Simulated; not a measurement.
A relaxed cell of InSb is given with its symmetry left out. It was relaxed at this level from a Materials Project cell.

Method: DFT PBE, scalar-relativistic, plane waves, PAW. Cutoff 420 eV, Γ-centred mesh, Gaussian smearing, no spin polarisation.

```
CELL_PARAMETERS angstrom
4.67973 0.00000 0.00000
-2.33986 4.05276 0.00000
0.00000 0.00000 7.70077
ATOMIC_POSITIONS crystal
In 0.33333 0.66667 0.01212
In 0.66667 0.33333 0.51212
Sb 0.33333 0.66667 0.63788
Sb 0.66667 0.33333 0.13788
```

Formation energies are uncorrected and refer to the elements' standard structures at the same level.

(1) What space group does it have?

(2) How far does it lie from the elements in energy?

(3) Is it a metal?

Results:

(1) P6_3mc (No. 186), the wurtzite type. Conventional cell: a = 4.680 Å, c = 7.701 Å. Around In lie 4 Sb at 2.87–2.88 Å; around Sb lie 4 In at 2.87–2.88 Å.

(2) −0.12 eV/atom. It lies below the elements, which doesn't yet make it stable against other compounds or structures.

(3) There is no gap on the 12×12×6 mesh, but valence and conduction bands meet within 0.015 eV, so at this level it has a zero gap rather than a metal's Fermi surface.

The last run used a 12×12×6 mesh (in the run's order of axes) for its 4-atom cell and Gaussian smearing of 0.10 eV. These runs have no spin–orbit coupling, which can matter for Sb. The zero gap may come from the functional, which often closes small gaps. A structure relaxed within its symmetry needn't be a true minimum.

Wall times with 4 atoms in the input, where recorded: PBE single point, 2.4 s; PBE cell relaxation, 2.9 min. They ran on one thread of Intel Xeon 6975P-C (Granite Rapids). Launch command: `dft run input.yaml --threads 1 --pin off --max-ram 2560MiB --backend cpu --events-out ev --progress --plain --runs-dir out`. Each time covers all that its run computed. The hosts were shared, so the times are rough. The program was a development build.
